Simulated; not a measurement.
NbB$_{2}$ (P6/mmm), elastic constants by finite strains: input and output

Computed with PBEsol, all-electron LAPW, scalar-relativistic; not a measurement.

Cell and atoms were relaxed beforehand by PAW with this functional.

The structure is one entry of a database and needn't be the stable phase.

Command line:

```sh
dft run input.yaml --threads 2 --pin off --max-ram 5120MiB --backend cpu --events-out ev --progress --plain --runs-dir out
```

Input file:

```yaml
crystal:
  lattice:
    - [3.09560609371, 0.0, 0.0]
    - [-1.54780304685, 2.68087351726, 0.0]
    - [0.0, 0.0, 3.28957238159]
  atoms:
    - { symbol: Nb, position: [0.0, 0.0, 0.0] }
    - { symbol: B, position: [0.333333333333, 0.666666666667, 0.5] }
    - { symbol: B, position: [0.666666666667, 0.333333333333, 0.5] }
kpoints:
  mp_grid: { grid: [14, 14, 12] }
scf:
  occupations: { method: fermi_dirac, width: 0.08 }
hamiltonian:
  xc: pbesol
  pseudopotentials: { kind: all_electron, lapw: { basis_error: 0.0005 } }
elastic:
  mode: relaxed_ion
  stencil: two_point
  amplitude: 0.005
```

Output:

```
Warning: RAYON_NUM_THREADS=2 ignored (pool sized by the plan → 2); use --threads N
LAPW: plane waves up to 9.513 Å⁻¹, error target 5.0e-4 eV per atom; small_component_spin mean_spin; B in spheres of 0.867 Å, 5 of its electrons in bands, Dirac shells []; Nb in spheres of 1.185 Å, 31 of its electrons in bands, ...
Engine: dft, aarch64-unknown-linux-gnu
Pseudopotentials: kind: all_electron
Pseudopotential: Nb, LAPW, valence charge 31, lapw/all_electron/scalar/gaussian/Nb, Koelling and Harmon's equation, gaussian nucleus
Pseudopotential: B, LAPW, valence charge 5, lapw/all_electron/scalar/gaussian/B, Koelling and Harmon's equation, gaussian nucleus
Functional definition: PBEsol
  exchange = pbesol_x
  correlation = pbesol_c
Crystal: 3 atoms, lattice volume = 27.300 Å³
Basis set: ecut = 344.79533282978736 eV, 393 PW (Γ), exchange–correlation at level 2
Bands: 25, of which v1, the nominal top of the filled ones, is band 21 counted from 1 (20 counted from 0)
Symmetry: 24 space group operations
Space group: P6/mmm (ITA 191), of the structure as read, at distance tolerance 3.0e-5 Å
k-points: 168 of 2352
Non-local potential: Nb, projectors of the file, none
[... 193 lines left out ...]
  mechanically stable: yes (min eigenvalue of sym C = 237.48 GPa)
  the stresses are not corrected for the forces that the relaxations left standing (`elastic.f_tol`)
  where every solve meets its electron count the energy-path curvature estimates C_jj along a normal strain and C_jj − ¼(σ⁰_aa + σ⁰_bb) along a shear (ab), closely only under elastic.basis: deformed
  strain η (Voigt 11):  stress-route row diagonal C_11 = 624.42 GPa, energy-path curvature d²(F+E_count)/dδ²/Ω₀ = 624.44 GPa
         δ    σ_11 (GPa)             F (eV)   n_scf  n_hpsi   n_pw
    -5.000e-3      -3.1178     -105237.1792050       2   80666    418   relax 3 steps, max|allowed force component| 6.15e-7 eV/Å
     5.000e-3       3.1264     -105237.1791425       2   80783    418   relax 3 steps, max|allowed force component| 8.66e-8 eV/Å
  strain η (Voigt 33):  stress-route row diagonal C_33 = 469.28 GPa, energy-path curvature d²(F+E_count)/dδ²/Ω₀ = 469.23 GPa
         δ    σ_33 (GPa)             F (eV)   n_scf  n_hpsi   n_pw
    -5.000e-3      -2.3535     -105237.1795190       8  131773    418   relax 0 steps, max|allowed force component| 1.30e-16 eV/Å
     5.000e-3       2.3392     -105237.1794896       8  131343    418   relax 0 steps, max|allowed force component| 1.14e-16 eV/Å
  strain η (Voigt 23):  stress-route row diagonal C_44 = 237.48 GPa, energy-path curvature d²(F+E_count)/dδ²/Ω₀ = 237.45 GPa
         δ    σ_23 (GPa)             F (eV)   n_scf  n_hpsi   n_pw
    -5.000e-3      -1.1874     -105237.1799980       2  128857    418   relax 3 steps, max|allowed force component| 1.31e-6 eV/Å
     5.000e-3       1.1874     -105237.1799980       2  128811    418   relax 3 steps, max|allowed force component| 1.33e-6 eV/Å
```

The calculation finished and met its thresholds.

Elastic moduli:

Elastic constants of a crystal by Kohn-Sham DFT: slopes of the stress over finite engineering strains of the given cell, Voigt indices, Cartesian axes as in the input; Hill averages of a grain aggregate, Debye temperature from the mean sound speed over directions.

```json
{
  "Bulk modulus": "301.5 GPa",
  "Shear modulus": "222.5 GPa",
  "Young modulus": "535.7 GPa",
  "Poisson ratio": "0.2039",
  "Bulk over shear modulus": "1.355",
  "Elastic anisotropy index": "0.2067",
  "Least young modulus": "369.4 GPa",
  "Largest young modulus": "577.7 GPa",
  "Longitudinal sound speed": "9267 m/s",
  "Transverse sound speed": "5652 m/s",
  "Elastic debye temperature": "887.5 K",
  "Linear compressibility (x, y, z)": "1.012, 1.012, 1.302 1/TPa"
}
```

**Elastic constants**

```
Pressure at rest         : -0.045 GPa
Least elastic eigenvalue : 237.5 GPa
Elastically stable       : yes
```

```tsv
index	elastic (GPa)
11	624.4
12	116.5
13	192.3
33	469.3
44	237.5
```

Strained cells:

Stress of each strained cell less that at rest, tension positive.

```csv
strain component,strain,stress xx (GPa),stress yy (GPa),stress zz (GPa),stress yz (GPa),stress xz (GPa),stress xy (GPa),relaxation steps
xx,-0.005,-3.171,-0.5928,-0.978,0,0,0,3
xx,0.005,3.074,0.5722,0.9457,0,0,0,3
zz,-0.005,-0.9759,-0.9759,-2.383,0,0,0,0
zz,0.005,0.9473,0.9473,2.31,0,0,0,0
yz,-0.005,-0.0021,-0.015,-0.012,-1.187,0,0,3
yz,0.005,-0.0021,-0.015,-0.012,1.187,0,0,3
```

Keep in mind: responses of metals move with mesh and smearing; elastic stability says nothing of phonons or of other phases.

Time and hardware: 7.9 min on 2 threads of Arm Neoverse V2 (shared host), peak memory 1.7 GiB.
